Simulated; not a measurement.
Runs of the program on SnAu (Yuanjiangite). Symmetry: P6_3/mmc, No. 194, hexagonal system. The conventional cell has a = 4.314 Å, b = 4.314 Å, c = 5.512 Å, α = 90.00°, β = 90.00°, γ = 120.00°. Around Au (site symmetry -3m) lie 2 Au at 2.76 Å and 6 Sn at 2.85 Å. Sn (site symmetry -6m2) has 6 Au at 2.85 Å as nearest neighbours.

| level | cutoff (eV) | gap on the mesh (eV) | pressure (GPa) | relaxed volume (Å³/atom) |
| --- | --- | --- | --- | --- |
| PBEsol | 420 | none | 0.0 | 22.58 |
| r2SCAN | 500 | none | 0.0 | (b) |
| LDA | 420 | none | 0.0 | 21.96 |
| RPBE | 420 | none | 0.0 | (a) |
| PBE | 420 | none | 0.0 | 23.99 |

Alike in all rows: task relaxation of cell and atoms; potentials or basis built-in PAW; no spin polarisation; cell relaxed; k mesh 7 × 7 × 5; smearing fermi-dirac 0.05 eV.

Question: Fill in the values left out.

Answer: (a) 24.74; (b) 23.01.

Caveats: the plane-wave basis is chosen anew once the cell has moved, so the energies of steps on either side of that aren't comparable; the PAW data sets come from PBE, with cores solved anew for the run's functional, which leaves a small shift of forces and pressure (some runs).

A k mesh can miss the band edges, and the runs leave out spin-orbit coupling on Au, Sn.

A gap of «none» marks a metal or a gap under the smearing width.

Wall time of the runs with 4 atoms in the input: LDA cell relaxation, 10 s; PBEsol cell relaxation, 11 s; PBE cell relaxation, 11 s; RPBE cell relaxation, 11 s; r2SCAN cell relaxation, 29 s. They ran on 2 threads of Arm Neoverse V2. Each time covers all that its run computed. The hosts were shared, and the program was a development build.
